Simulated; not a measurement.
# Ge2Mo (I4/mmm): phonons with LDA

Aim: the phonons of Ge2Mo with LDA.

Everything below comes from runs of the program. Logs are shortened: lines on timing, memory, paths and dates and some standing lists are left out, and cuts for length are marked.

**1. The crystal as given**

The structure is tetragonal, space group I4/mmm (No. 139). Conventional cell: a = 3.320 Å, b = 3.320 Å, c = 8.186 Å, α = 90.00°, β = 90.00°, γ = 90.00°. Around Mo (site symmetry 4/mmm) lie 10 Ge at 2.70 to 2.77 Å. Ge (site symmetry 4mm) has 5 Ge at 2.65 to 2.76 Å and 5 Mo at 2.70 to 2.77 Å as nearest neighbours.

The cell comes from a database or a generator and needn't be the stable form of this composition.

**2. Phonons, LDA**

File input.yaml:

```yaml
crystal:
  lattice:
    - [-1.6600964644, 1.6600964644, 4.0931896642]
    - [1.6600964644, -1.6600964644, 4.0931896642]
    - [1.6600964644, 1.6600964644, -4.0931896642]
  atoms:
    - { symbol: Mo, position: [0.0, 0.0, 0.0] }
    - { symbol: Ge, position: [0.33832571, 0.33832571, 0.0] }
    - { symbol: Ge, position: [0.66167429, 0.66167429, 0.0] }
hamiltonian:
  xc: lda
  pseudopotentials: { kind: paw }
kpoints:
  mp_grid: { grid: [8, 8, 8] }
scf:
  occupations: { method: fermi_dirac, width: 0.05 }
phonons:
  method: dfpt
```

Potentials or basis: built-in PAW.

Started as:

```
> dft run input.yaml --threads 2 --pin off --max-ram 5632MiB --backend cpu --events-out ev --progress --plain --runs-dir out
```

The program printed:

```text
Warning: RAYON_NUM_THREADS=2 ignored (pool sized by the plan → 2); use --threads N
zone centre: on kpoints.mp_grid the ground state, and the responses unless they are solved on pairs of k-points, stand on 95 of the mesh's 512 k-points, reduced under 4 symmetry operations, with k and −k counted as one. Each operation leaves every solved displacement unchanged or reverses it
Engine: dft, aarch64-unknown-linux-gnu
Pseudopotentials: kind: paw
Pseudopotential: Mo, paw, valence charge 14, recommended cutoff 420 eV (normal), Mo.paw
Pseudopotential: Ge, paw, valence charge 14, recommended cutoff 420 eV (normal), Ge.paw
Functional definition: SPW92
  exchange = slater_x
  correlation = pw_c
Crystal: 3 atoms, lattice volume = 45.122 Å³
Basis set: ecut = 420 eV, 897 PW (Γ), exchange–correlation on 64×64×64 points (8 copies of the dense FFT grid, shifted against one another)
Bands: 26, of which v1, the nominal top of the filled ones, is band 21 counted from 1 (20 counted from 0)
Symmetry: 16 space group operations
k-points: 95 of 512 (irreducible under 4 space group operations, time reversal used)
Non-local potential: Mo, projectors of the file, l = 0: 3, l = 1: 2, l = 2: 2, l = 3: 1
Non-local potential: Ge, projectors of the file, l = 0: 2, l = 1: 2, l = 2: 3, l = 3: 1
PAW form: soft (Blöchl's): semilocal exchange-correlation on the pseudo side does not see the compensation charge
PAW frozen core: Mo, regenerated for the run's functional, and the local potential with it (the file was generated under x = pbe(κ = 0.804, μ = 0.2195149727645171), c = pbe(β = 0.06672455060314922))
PAW frozen core: Ge, regenerated for the run's functional, and the local potential with it (the file was generated under x = pbe(κ = 0.804, μ = 0.2195149727645171), c = pbe(β = 0.06672455060314922))
PAW one-centre angular grid: Mo, 590 points (default); XC on 64 Gauss nodes
PAW one-centre angular grid: Ge, 590 points (default); XC on 64 Gauss nodes
Initial density: superposition of atomic densities (neutral atoms: chi_scale 0, normalization atom), corrected by the library's trained network
Initial wavefunctions: pseudopotential atomic-orbital guess
Functional: x = slater, c = lda
SCF iter   1: F=—  HF=-13274.984308 eV  |F-HF|=—  |Δ(HF+E_count)|=         —  Δρ=7.35e-3  dr2=1.81e-2  ethr=1.77e-3  ⟨swp⟩=5.8  Hψ=10144  notcnv=0
preconditioner: auto → Kerker (q_TF=auto, 2.696 Å⁻¹)  [metal: Δε(μ)=0.020 eV  Ē_g=22.455 eV  σ=0.050 eV  W_gap=0.10  n_scr=14 (ndim 8)  ℏωp=35.0 eV  f_vac=0.000  D(μ)=0.70/eV (n_scr^D=2)]
SCF iter   2: F=—  HF=-13274.981093 eV  |F-HF|=—  |Δ(HF+E_count)|=   3.22e-3  Δρ=3.50e-3  dr2=3.27e-3  ethr=4.32e-5  ⟨swp⟩=2.6  Hψ=4838  notcnv=0
SCF iter   3: F=—  HF=-13274.980402 eV  |F-HF|=—  |Δ(HF+E_count)|=   6.91e-4  Δρ=1.35e-3  dr2=5.70e-4  ethr=7.79e-6  ⟨swp⟩=1.2  Hψ=2457  notcnv=0
SCF iter   4: F=—  HF=-13274.980223 eV  |F-HF|=—  |Δ(HF+E_count)|=   1.79e-4  Δρ=3.22e-4  dr2=5.38e-5  ethr=1.36e-6  ⟨swp⟩=2.0  Hψ=3953  notcnv=0
SCF iter   5: F=—  HF=-13274.980198 eV  |F-HF|=—  |Δ(HF+E_count)|=   2.49e-5  Δρ=1.29e-4  dr2=5.65e-6  ethr=1.28e-7  ⟨swp⟩=2.0  Hψ=4039  notcnv=0
SCF iter   6: F=—  HF=-13274.980195 eV  |F-HF|=—  |Δ(HF+E_count)|=   3.17e-6  Δρ=2.05e-5  dr2=2.31e-7  ethr=1.35e-8  ⟨swp⟩=2.1  Hψ=3820  notcnv=0
SCF iter   7: F=—  HF=-13274.980197 eV  |F-HF|=—  |Δ(HF+E_count)|=   2.09e-6  Δρ=5.63e-6  dr2=2.80e-8  ethr=5.50e-10  ⟨swp⟩=2.7  Hψ=4123  notcnv=0
SCF iter   8: F=—  HF=-13274.980197 eV  |F-HF|=—  |Δ(HF+E_count)|=   5.51e-9  Δρ=1.06e-6  dr2=6.60e-10  ethr=6.66e-11  ⟨swp⟩=2.0  Hψ=3002  notcnv=0
SCF iter   9: F=—  HF=-13274.980197 eV  |F-HF|=—  |Δ(HF+E_count)|=  2.38e-10  Δρ=1.73e-7  dr2=1.83e-11  ethr=1.57e-12  ⟨swp⟩=2.0  Hψ=4339  notcnv=0
SCF iter  10: F=-13274.980197 eV  HF=-13274.980197 eV  |F-HF|=0.00e0  |Δ(HF+E_count)|=  3.64e-12  Δρ=4.09e-8  dr2=9.05e-13  ethr=1.00e-12  ⟨swp⟩=6.1  Hψ=9768  notcnv=0
SCF 1 converged in 10 iterations: F = -13274.980197 eV  dr2 = 9.05e-13
DFPT response loops at Γ: preconditioner auto → Kerker (q_TF=auto, 2.696 Å⁻¹) (partly filled bands, converged f_vac=0.000); β = 1.00, the filter's whole step (`scf.mixing.beta` (0.50) is not read by the response loops under this deck's `scf.mixing.preconditioner`; to damp them name `kerker` or `kerker_dos`, under which they read `scf.mixing.beta`, and type it under 1.00, their step now; both keys bind the ground state too); Broyden in place of MSR1
SCF converged after 10 iterations
Free energy (F): -13274.980197 eV
Harris-Foulkes:  -13274.980197 eV  (|F-HF|=0.00e0)
Internal energy: -13274.974730 eV  (E = F + TS)
E sigma→0 (E₀):  -13274.977464 eV
Entropy (-TS):   -0.005467 eV (-1.822 meV/atom)
Fermi energy:    16.660763 eV
--- Per-component energies (eV) ---
  E_band       = -188.379341
  E_kinetic    = 670.025136
  E_local      = -4672.333379  (includes V_loc(G=0)·N_el)
  E_nonlocal   = 992.217380
  E_hartree    = 1983.406277
  E_xc         = -335.750747
  E_vxc        = -362.791856  (∫ρ·V_xc dr)
  E_paw        = -6972.804833  (= ΣΔE_a)
  E_vpaw       = -782.309799  (= ΣTr[D̂ρ^β])
  E_aug_tail   = 0.000619  (compensation charges beyond the density's cutoff)
  E_ewald      = -4944.024653
  E_core_change = 4.289469  (= ΣΔE_core)
  E_smearing   = -0.005467  (= −TS)
  E_closure    = -0.000000  (closes the sum)
  Σ components = -13274.980197   (vs F -13274.980197, Δ=0.00e0)
--- Band table (eV; the first three rows and the last of 95) ---
  k-point 0: bands = ["-44.0022", "-18.1782", "-18.1275", "-18.1275", "-8.0393", "-8.0361", "-8.0228", "-7.9933", "-7.9933", "-7.9584", "-7.9529", "-7.9529", "-7.9500", "-7.9059", "3.1786", "10.8164", "11.9825", "14.0969", "14.3923", "14.3923", "17.1122", "19.4676", "20.2809", "20.3110", "20.3110", "21.5800"]
  k-point 1: bands = ["-43.9990", "-18.1730", "-18.1519", "-18.1494", "-8.0476", "-8.0269", "-8.0242", "-7.9997", "-7.9911", "-7.9623", "-7.9588", "-7.9496", "-7.9376", "-7.9011", "3.6238", "11.1880", "11.3304", "13.6017", "14.1991", "15.3917", "15.7721", "18.1717", "19.7052", "20.3743", "20.6942", "20.6958"]
  k-point 2: bands = ["-43.9912", "-18.2068", "-18.2018", "-18.1612", "-8.0747", "-8.0229", "-8.0163", "-8.0056", "-7.9735", "-7.9681", "-7.9638", "-7.9369", "-7.9292", "-7.8884", "4.8547", "10.6594", "11.5643", "12.1940", "14.2325", "14.5736", "15.3470", "18.6362", "19.9302", "20.0846", "20.3069", "20.5794"]
  k-point 94: bands = ["-44.0019", "-18.1895", "-18.1275", "-18.1275", "-8.1021", "-8.0465", "-8.0386", "-8.0386", "-8.0307", "-7.9402", "-7.9143", "-7.9105", "-7.9105", "-7.8913", "4.9222", "6.3134", "13.8818", "15.1817", "16.1908", "16.1908", "16.3238", "16.3238", "17.1439", "19.5719", "20.9935", "24.0923"]
--- Phonons (Γ-DFPT): 4 representative perturbations + reference, on 95 of 512 k-points (Σ response iterations 12) ---
  k mesh reduced under 4 symmetry operations, with k and −k counted as one. Each operation leaves every solved displacement unchanged or reverses it
  ASR residual: 1.785e-4 → 0.000e0 eV/Å²; symmetrization residual: 7.693e-6 eV/Å²
  ASR residual per site (eV/Å²): 1.79e-4 1.81e-5 1.81e-5
  Γ frequencies (cm⁻¹): 0.00 0.00 0.00 177.72 177.72 180.66 180.66 193.63 258.95
  non-analytic LO–TO correction: not included (Born effective charges unavailable; polar crystals: no LO–TO splitting at Γ)
```

Run time: 57 s. Hardware: 2 threads of Arm Neoverse N1, shared host; peak memory 0.7 GiB.

Results:

```yaml
Free_energy: -13274.9802 eV
Band_gap_on_the_k_mesh: none (metal or under the smearing width)
Highest_phonon_frequency_at_Γ: 259 cm⁻¹
```

Levels at points of the mesh, in eV from the Fermi level:
```
              k point  band 17  band 18  band 19  band 20  band 21  band 22  band 23  band 24  band 25  band 26
   (0.00, 0.00, 0.00)    -4.68    -2.56    -2.27    -2.27     0.45     2.81     3.62     3.65     3.65     4.92
  (0.00, 0.00, -0.50)    -5.90    -5.13    -3.90    -2.61    -0.96     1.88     2.07     3.14     3.37     4.51
  (0.00, -0.50, 0.00)    -4.67    -4.25    -2.22    -2.10    -0.09     1.83     2.77     3.54     3.78     6.25
 (0.00, -0.50, -0.50)    -4.67    -4.25    -2.22    -2.10    -0.09     1.83     2.77     3.54     3.78     6.25
(-0.50, -0.50, -0.50)    -2.78    -1.48    -0.47    -0.47    -0.34    -0.34     0.48     2.91     4.33     7.43
```

Phonon frequencies in cm⁻¹ (negative: imaginary):
```tsv
q point	frequencies
(0.000, 0.000, 0.000)	0 0 0 178 178 181 181 194 259
```

Caveat: the PAW data sets come from PBE, with cores solved anew for the run's functional, which leaves a small shift of forces and pressure.
